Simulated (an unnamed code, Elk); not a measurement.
Files that Elk wrote for Ti, in atomic units. All numbers below come from DFT, PBE, all-electron APW+lo, Dirac cores, scalar-relativistic bands (Elk 11.2.3 with local patches).

```
CELL_PARAMETERS angstrom
-1.64100 1.64100 1.64100
1.64100 -1.64100 1.64100
1.64100 1.64100 -1.64100
ATOMIC_POSITIONS crystal
Ti 0.00000 0.00000 0.00000
```

The cell is a measured one (Crystallography Open Database entry 9012924); the temperature and pressure of the measurement aren't taken into account, and nothing was relaxed.

Sampling and basis: a Γ-centred 12×12×12 k mesh, Fermi–Dirac smearing of 0.0272 eV, R·Kmax = 8 on the mean sphere radius, lmax = 10, no spin polarisation; the unnamed code's LAPW agrees with Elk's plain run of this crystal in finding no gap (where the two part, Elk's levels and gaps are left out).

EVALCORE.OUT

```
Species :    1 (Ti), atom :    1
 n =  1, l =  0, k =  1 :   -178.3920240    
 n =  2, l =  0, k =  1 :   -19.22398990    
 n =  2, l =  1, k =  1 :   -15.95949266    
 n =  2, l =  1, k =  2 :   -15.74736887
```

LINENGY.OUT

```
Species : 1 (Ti), atom : 1
 APW functions :
  l = 0, energy derivative = 0 :   0.1500000000    
  l = 1, energy derivative = 0 :   0.1500000000    
  l = 2, energy derivative = 0 :   0.1500000000    
  l = 3, energy derivative = 0 :   0.1500000000    
  l = 4, energy derivative = 0 :   0.1500000000    
  l = 5, energy derivative = 0 :   0.1500000000    
  l = 6, energy derivative = 0 :   0.1500000000    
  l = 7, energy derivative = 0 :   0.1500000000    
  l = 8, energy derivative = 0 :   0.1500000000    
  l = 9, energy derivative = 0 :   0.1500000000    
  l = 10, energy derivative = 0 :   0.1500000000    
 local-orbital functions :
  l.o. = 1, l = 0, energy derivative = 0 :   0.1500000000    
  l.o. = 1, l = 0, energy derivative = 1 :   0.1500000000    
  l.o. = 2, l = 1, energy derivative = 0 :   0.1500000000    
  l.o. = 2, l = 1, energy derivative = 1 :   0.1500000000    
  l.o. = 3, l = 2, energy derivative = 0 :   0.1500000000    
  l.o. = 3, l = 2, energy derivative = 1 :   0.1500000000    
  l.o. = 4, l = 0, energy derivative = 0 :   0.1500000000    
  l.o. = 4, l = 0, energy derivative = 0 :   -1.791920456    
  l.o. = 5, l = 1, energy derivative = 0 :   0.1500000000    
  l.o. = 5, l = 1, energy derivative = 0 :  -0.9166955968    
  l.o. = 6, l = 2, energy derivative = 0 :   0.1500000000    
  l.o. = 6, l = 2, energy derivative = 1 :   0.1500000000    
  l.o. = 6, l = 2, energy derivative = 2 :   0.1500000000
```

Task: The reference level, the Fermi level, lies at 0.28184 Ha. How far below it, in eV, is the 2p3/2 level of the first atom?

Result: 436.18 eV.

Wall time: unnamed code, 7.4 s, on one thread (processor not recorded). The unnamed code was a development build.
